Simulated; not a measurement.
ZnCu:

```
CELL_PARAMETERS angstrom
2.94500 0.00000 0.00000
0.00000 2.94500 0.00000
0.00000 0.00000 2.94500
ATOMIC_POSITIONS crystal
Zn 0.50000 0.50000 0.50000
Cu 0.00000 0.00000 0.00000
```

Base run:

| Property | Result |
| --- | --- |
| Program | unnamed code |
| Functional | r2SCAN |
| Potentials or basis | all-electron LAPW, scalar-relativistic |
| Cutoff | 295 eV (chosen from the basis error) |
| Basis error allowed | 0.001 eV/atom |
| k mesh | 9 × 9 × 9 |
| Occupations | fermi-dirac, width 0.05 eV |
| Spin | no spin polarisation |

Its results: pressure -3.2 GPa.

Q: The run is repeated on the same cell with these changes: functional from r2SCAN to PBE. What comes out?

A: Pressure 2.5 GPa.

Timing: of two timed runs behind this (inputs of 2 atoms), the shorter took 12 s of wall time and the longer 14 s, on one thread of Arm Neoverse V2. The hosts were shared, so the times are rough. The program was a development build.
